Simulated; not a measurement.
# How the vibrations of BN change with volume

Level of theory: DFT PBEsol, scalar-relativistic, plane waves, PAW. Plane waves to 420 eV; Γ-centred k mesh 12×12×12; fixed occupations. No spin polarisation. Phonons by linear response, acoustic sum rule imposed.

Relaxed structure:
```
B N
1.0
     2.49422    0.00154   -0.22289
    -1.23848    2.16503    0.22286
    -0.93432   -0.90562    3.55297
B N
1 1
Direct
  0.99088 0.99134 0.99361
  0.65727 0.32454 0.99319
```

The crystal is built of layers and no dispersion correction was added, so the binding between them is poorly described, and with it their spacing and whatever depends on it.

Cells at 0.98 and 1.02 times the equilibrium volume were relaxed in shape and atoms as far as symmetry leaves them free; γ = −d ln ν / d ln V, modes matched by rank.

Problem. Give the optical frequencies at Γ without the LO field (cm⁻¹) at the three volumes and the mode Grüneisen parameters.

Solution.
| 0.98 V | V | 1.02 V | γ | degeneracy |
| --- | --- | --- | --- | --- |
| 753 | 756 | 759 | -0.20 | 1 |
| 1364 | 1363 | 1362 | 0.04 | 2 |

Problem. What pressures hold the two strained cells, and what bulk modulus follows?

Solution. 0.23 GPa at 0.98 V and -0.16 GPa at 1.02 V, so B = −dP/d ln V ≈ 10 GPa.

Problem. How does the gap respond?

Solution. It is 4.21, 4.25 and 4.28 eV at 0.98, 1 and 1.02 V: dE_g/d ln V = 1.8 eV.

Problem. And the dielectric constants (a third of the trace)?

Solution. ε∞: 4.00, 3.93, 3.86; ε0: 5.2, 5.1, 5.0, in order of rising volume.

This form isn't the usual stable structure of the compound.

Wall time of the runs, where recorded: PBEsol fixed-volume relaxation (2 runs, 2 atoms), 28 to 29 s each on one thread of Intel Xeon 6975P-C (Granite Rapids); PBEsol phonon run (3 runs), 47 to 48 s each on one thread of Intel Xeon 6975P-C (Granite Rapids); PBEsol cell relaxation (2 atoms), 5 min on one thread of Arm Neoverse N1. This isn't a like-for-like benchmark. The hosts were shared, and the program was a development build.
